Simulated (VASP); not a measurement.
# Hf2S (P6_3/mmc) in VASP: further runs

Runs on Hf2S. Level: PBE. Tasks: single point.

Program: VASP 6.6.1. These are calculated values, not measurements. Logs are shortened: lines on timing, memory, paths and dates and some standing lists are left out, and cuts for length are marked.

## Step 1: The crystal as given

It takes space group P6_3/mmc (No. 194, hexagonal). Conventional cell: a = 3.374 Å, b = 3.374 Å, c = 11.717 Å, α = 90.00°, β = 90.00°, γ = 120.00°. Hf (site symmetry 3m) has 3 S at 2.62 Å as nearest neighbours. S (site symmetry -6m2) has 6 Hf at 2.62 Å as nearest neighbours.

The cell comes from a database or a generator and needn't be the stable form of this composition.

## Step 2: Single point, PBE

Contents of INCAR:

```
SYSTEM = Hf2S
PREC = Accurate
ENCUT = 650
EDIFF = 1E-6
ISMEAR = 0
SIGMA = 0.05
LREAL = .FALSE.
LASPH = .TRUE.
NELM = 100
ALGO = Normal
ISIF = 2
LWAVE = .FALSE.
LCHARG = .FALSE.
GGA = PE
ADDGRID = .FALSE.
```

Contents of KPOINTS:

```
Automatic mesh
0
G
  2 2 1
  0 0 0
```

Contents of POSCAR:

```
Hf2S
1.0
    3.3742737662      0.0000000000      0.0000000000
   -1.6871368831      2.9222068008      0.0000000000
    0.0000000000      0.0000000000     11.7174070300
Hf S
4 2
Direct
    0.3555060000      0.6688590000      0.1034750000
    0.6573870000      0.3432080000      0.6028070000
    0.3438500000      0.6704770000      0.3966400000
    0.6662110000      0.3415440000      0.9034230000
   -0.0096370000      0.0119550000      0.2488950000
   -0.0151330000     -0.0048440000      0.7528780000
```

Potentials or basis: VASP PAW PBE potentials, release 64 (Hf_pv, S).

The run is started by

```console
$ cat potpaw_PBE.64/Hf_pv/POTCAR potpaw_PBE.64/S/POTCAR > POTCAR
$ mpirun -np 1 vasp_std > vasp.out
```

OUTCAR:

```text
SYSTEM = Hf2S
   PREC = Accurate
   ENCUT = 650
   EDIFF = 1E-6
   ISMEAR = 0
   LREAL = .FALSE.
   LASPH = .TRUE.
   NELM = 100
   ISIF = 2
   GGA = PE

 Found      4 irreducible k-points:

 Following reciprocal coordinates:
            Coordinates               Weight
  0.000000  0.000000  0.000000      1.000000
  0.500000  0.000000  0.000000      1.000000
  0.000000  0.500000  0.000000      1.000000
  0.500000  0.500000  0.000000      1.000000
   k-points           NKPTS =      4   k-points in BZ     NKDIM =      4   number of bands    NBANDS=     31
   number of dos      NEDOS =    301   number of ions     NIONS =      6
   total plane-waves  NPLWV =  76832
   dimension x,y,z NGX =    28 NGY =   28 NGZ =   98
   dimension x,y,z NGXF=    56 NGYF=   56 NGZF=  196
   ions per type =               4   2
   NGX,Y,Z   is equivalent  to a cutoff of  13.80, 13.80, 13.90 a.u.
   NGXF,Y,Z  is equivalent  to a cutoff of  27.59, 27.59, 27.81 a.u.
 SYSTEM =  Hf2S
   PREC   = accura    normal or accurate (medium, high low for compatibility)
   ISTART =      0    job   : 0-new  1-cont  2-samecut
   ICHARG =      2    charge: 1-file 2-atom 10-const
   ISPIN  =      1    spin polarized calculation?
   LNONCOLLINEAR =      F non collinear calculations
   LSORBIT =      F    spin-orbit coupling
   LASPH  =      T    aspherical Exc in radial PAW
   ENCUT  =  650.0 eV  47.77 Ry    6.91 a.u.   7.01  7.01 24.36*2*pi/ulx,y,z
   NELM   =    100;   NELMIN=  2; NELMDL= -5     # of ELM steps
   EDIFF  = 0.1E-05   stopping-criterion for ELM
   LREAL  =      F    real-space projection
   EDIFFG = 0.1E-04   stopping-criterion for IOM
   NSW    =      0    number of steps for IOM
   IBRION =     -1    ionic relax: 0-MD 1-quasi-New 2-CG
   NFREE  =      0    steps in history (QN), initial steepest desc. (CG)
   ISIF   =      2    stress and relaxation
   ISYM   =      2    0-nonsym 1-usesym 2-fastsym
   POTIM  = 0.5000    time-step for ionic-motion
   TEBEG  =    0.0;   TEEND  =   0.0 temperature during run
   PSTRESS=    0.0 pullay stress
   NELECT =      52.0000    total number of electrons
   NUPDOWN=      -1.0000    fix difference up-down
   EMIN   =  10.00;   EMAX   =-10.00  energy-range for DOS
   EFERMI =   0.00;   METHOD = LEGACY
   ISMEAR =     0;   SIGMA  =   0.05  broadening in eV -4-tet -1-fermi 0-gaus
   EFERMI_NEDOS =   21; number of points for ismear=-14 and -15
   IALGO  =     38    algorithm
   IMIX   =      4    mixing-type and parameters
     AMIX     =   0.40;   BMIX     =  1.00
     AMIX_MAG =   1.60;   BMIX_MAG =  1.00
  volume/ion in A,a.u.               =      19.26       129.95
  Fermi-wavevector in a.u.,A,eV,Ry     =   1.254590  2.370831 21.415503  1.573995
  Thomas-Fermi vector in A             =   2.388387
   LORBIT       =      0    0 simple, 1 ext, 2 COOP (PROOUT), +10 PAW based schemes
   GGA     = PE    functional components
   LHFCALC =     F    Hartree Fock is set to
   AEXX    =    0.0000 exact exchange contribution
   IVDW    =     0    specifies the selected vdW correction
   LEPSILON=     F    determine dielectric tensor
   LRPA    =     F    only Hartree local field effects (RPA)
 non-spin polarized calculation
 Gauss-broadening in eV      SIGMA  =   0.05
  energy-cutoff  :      650.00
  volume of cell :      115.54
 maximum number of plane-waves:      4368
   NGX = 13   NGY = 13   NGZ = 49

 number of electron      52.0000000 magnetization

 Free energy of the ion-electron system (eV)
  ---------------------------------------------------
  ext. energy  EPLUGINS =         0.00000000
  ---------------------------------------------------
  free energy    TOTEN  =       -53.77684123 eV

  energy without entropy =      -53.77682932  energy(sigma->0) =      -53.77683528

 E-fermi :   6.1113     XC(G=0): -11.3888

 val. band max:        5.9782062150   @ k =   0.5000   0.0000   0.0000
 cond. band min:       6.2442804328   @ k =   0.0000   0.0000   0.0000
 fundamental gap:      0.2660742178
 Fermi energy:         6.1112585948

 k-point     1 :       0.0000    0.0000    0.0000
  band No.  band energies     occupation
      1     -24.9592      2.00000
      2     -24.8288      2.00000
      3     -24.5670      2.00000
      4     -24.5504      2.00000
      5     -24.5437      2.00000
      6     -24.5296      2.00000
[... 23 lines left out ...]
     30       7.0892      0.00000
     31       7.3333      0.00000

 k-point     2 :       0.5000    0.0000    0.0000
  band No.  band energies     occupation
      1     -24.9561      2.00000
      2     -24.9334      2.00000
      3     -24.9109      2.00000
      4     -24.8680      2.00000
      5     -24.6734      2.00000
      6     -24.6452      2.00000
[... 23 lines left out ...]
     30       8.9044      0.00000
     31       9.7025      0.00000

 k-point     3 :       0.0000    0.5000    0.0000
  band No.  band energies     occupation
      1     -24.9619      2.00000
      2     -24.9345      2.00000
      3     -24.9150      2.00000
      4     -24.8705      2.00000
      5     -24.6716      2.00000
      6     -24.6417      2.00000
[... 23 lines left out ...]
     30       8.9054      0.00000
     31       9.6732      0.00000

 k-point     4 :       0.5000    0.5000    0.0000
  band No.  band energies     occupation
      1     -24.9703      2.00000
      2     -24.9337      2.00000
      3     -24.9184      2.00000
      4     -24.8733      2.00000
      5     -24.6658      2.00000
      6     -24.6364      2.00000
[... 23 lines left out ...]
     30       8.9797      0.00000
     31       9.6020      0.00000

------------------------ aborting loop because EDIFF is reached ----------------------------------------

  FORCE on cell =-STRESS in cart. coord.  units (eV):
  Direction    XX          YY          ZZ          XY          YZ          ZX
  --------------------------------------------------------------------------------------
  -------------------------------------------------------------------------------------
  Total       -0.6587027     -0.3443051      8.3944084      0.0051835      0.0570947      0.1397458
  in kB       -9.1343417     -4.7745368    116.4066792      0.0718806      0.7917413      1.9378788
  external PRESSURE =      34.1659336 kB  Pullay stress =       0.0000000 kB

 VOLUME and BASIS-vectors are now :
 -----------------------------------------------------------------------------
  energy-cutoff  :      650.00
  volume of cell :      115.54
      direct lattice vectors                 reciprocal lattice vectors
     3.374273766  0.000000000  0.000000000     0.296360067  0.171103565  0.000000000
    -1.687136883  2.922206801  0.000000000     0.000000000  0.342207129  0.000000000
     0.000000000  0.000000000 11.717407030     0.000000000  0.000000000  0.085343114

 POSITION                                       TOTAL-FORCE (eV/Angst)
 -----------------------------------------------------------------------------------
      0.07112      1.95454      1.21246        -0.650532      0.064364      1.628550
      1.63916      1.00292      7.06333         0.063041     -0.184002      1.549756
      0.02906      1.95927      4.64759        -0.408572      0.068180     -1.172629
      1.67175      0.99806     10.58578        -0.111939     -0.146513     -2.224774
      3.32159      0.03493      2.91640         0.886962     -0.129595      0.224639
      1.64425      2.90805      8.82178         0.221040      0.327567     -0.005542
 -----------------------------------------------------------------------------------
    total drift:                                0.000148     -0.000003     -0.000051

  FREE ENERGIE OF THE ION-ELECTRON SYSTEM (eV)
  ---------------------------------------------------
  free  energy   TOTEN  =       -53.7768412310 eV

  energy  without entropy=      -53.7768293231  energy(sigma->0) =      -53.77683528
```

Wall time 14 s (1 thread of Intel Xeon 6975P-C (Granite Rapids), shared host); peak memory 0.25 GiB.

The run converged, but some of its settings lie outside the range that counts as converged, so its numbers aren't taken as properties of the crystal.

Results:

| Item | Value |
| --- | --- |
| Free energy | -53.7768 eV |
| Pressure | 3.4 GPa |
| Largest force | 2.232 eV/Å |
| Band gap on the k mesh | none (metal or under the smearing width) |

Caveat: the k mesh is coarse (spacing up to 1.08 Å⁻¹), so the values aren't converged.

## Step 3: Single point, PBE

Changes to INCAR since step 2:

```diff
@@ -2,3 +2,3 @@
 PREC = Accurate
-ENCUT = 650
+ENCUT = 460
 EDIFF = 1E-6
```

Contents of KPOINTS:

```
Automatic mesh
0
G
  3 3 1
  0 0 0
```

Contents of POSCAR:

```
Hf2S
1.0
    3.3742737662      0.0000000000      0.0000000000
   -1.6871368831      2.9222068008      0.0000000000
    0.0000000000      0.0000000000     11.7174070300
Hf S
4 2
Direct
    0.3333333333      0.6666666667      0.1001883600
    0.6666666667      0.3333333333      0.6001883600
    0.3333333333      0.6666666667      0.3998116400
    0.6666666667      0.3333333333      0.8998116400
    0.0000000000      0.0000000000      0.2500000000
    0.0000000000      0.0000000000      0.7500000000
```

Potentials or basis: VASP PAW PBE potentials, release 64 (Hf_pv, S).

The run is started by

```console
$ cat potpaw_PBE.64/Hf_pv/POTCAR potpaw_PBE.64/S/POTCAR > POTCAR
$ mpirun -np 1 vasp_std > vasp.out
```

Run time: 7.4 s. Hardware: 1 thread of Intel Xeon 6975P-C (Granite Rapids), shared host; peak memory 0.2 GiB.

The run converged, but some of its settings lie outside the range that counts as converged, so its numbers aren't taken as properties of the crystal.

Results:

```yaml
Free_energy: -53.8957 eV
Pressure: 1.9 GPa
Largest_force: 0.777 eV/Å
Band_gap_on_the_k_mesh: none (metal or under the smearing width)
```

Caveat: the k mesh is coarse (spacing up to 0.72 Å⁻¹), so the values aren't converged.

## Step 4: Single point, PBE

INCAR is that of step 3.

KPOINTS is that of step 3.

Contents of POSCAR:

```
Hf2S
1.0
    3.3742737662      0.0000000000      0.0000000000
   -1.6871368831      2.9222068008      0.0000000000
    0.0000000000      0.0000000000     11.7174070300
Hf S
4 2
Direct
    0.3555060000      0.6688590000      0.1034750000
    0.6573870000      0.3432080000      0.6028070000
    0.3438500000      0.6704770000      0.3966400000
    0.6662110000      0.3415440000      0.9034230000
   -0.0096370000      0.0119550000      0.2488950000
   -0.0151330000     -0.0048440000      0.7528780000
```

The run is started by

```console
$ cat potpaw_PBE.64/Hf_pv/POTCAR potpaw_PBE.64/S/POTCAR > POTCAR
$ mpirun -np 1 vasp_std > vasp.out
```

Run time: 9.1 s. Hardware: 1 thread of Intel Xeon 6975P-C (Granite Rapids), shared host; peak memory 0.2 GiB.

These settings aren't checked as converged: the numbers below hold their error.

Results:

- Free energy: -53.8780 eV
- Pressure: 1.9 GPa
- Largest force: 0.995 eV/Å
- Band gap on the k mesh: none (metal or under the smearing width)

Caveat: the k mesh is coarse (spacing up to 0.72 Å⁻¹), so the values aren't converged.
